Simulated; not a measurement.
**SnS: the effect of target pressure**

Crystal: SnS.

```
CELL_PARAMETERS angstrom
0.00000 2.90000 2.90000
2.90000 0.00000 2.90000
2.90000 2.90000 0.00000
ATOMIC_POSITIONS crystal
Sn 0.50000 0.50000 0.50000
S 0.00000 0.00000 0.00000
```

Measurements of this composition are mostly on another form, of space group No. 62.

Alike in all runs:

```yaml
Program: an electronic-structure code
Task: relaxation of cell and atoms
Functional: LDA
Potentials_or_basis: all-electron LAPW, scalar-relativistic
Basis_error_allowed: 0.001 eV/atom
k_mesh: 8 × 8 × 8
Occupations: fermi-dirac, width 0.05 eV
Spin: no spin polarisation
```

Each run relaxes the cell or the atoms first.

```csv
target pressure,target pressure,relaxed volume (Å³/atom)
0 GPa,-,23.03
2 GPa,2 GPa,?
5 GPa,5 GPa,21.54
10 GPa,10 GPa,20.44
20 GPa,20 GPa,18.82
30 GPa,30 GPa,17.65
```

**Question.** What does the run with target pressure 2 GPa give?

**Answer.** Relaxed volume 22.37 Å³/atom.

Worked out: In Murnaghan's law V^(-B') rises as a straight line in P. The other rows fit best with B' = 3.7, V0 = 23.03 Å³/atom and B0 = 66 GPa, which gives 22.39 Å³/atom at 2 GPa, against the run's 22.37.

Caveats: the volume moved by over 15 % (some runs).

Runs at the PBE level aren't shown here.

Cost: 6 timed runs behind this (LDA cell relaxation; inputs of 2 atoms) took 18 to 22 s of wall time each (median 19 s), on one thread of Arm Neoverse V1. Launch command: `dft run input.yaml --threads 1 --pin off --max-ram 3072MiB --backend cpu --events-out ev --progress --plain --runs-dir out`. The hosts were shared, so the times are rough. The program was a development build.
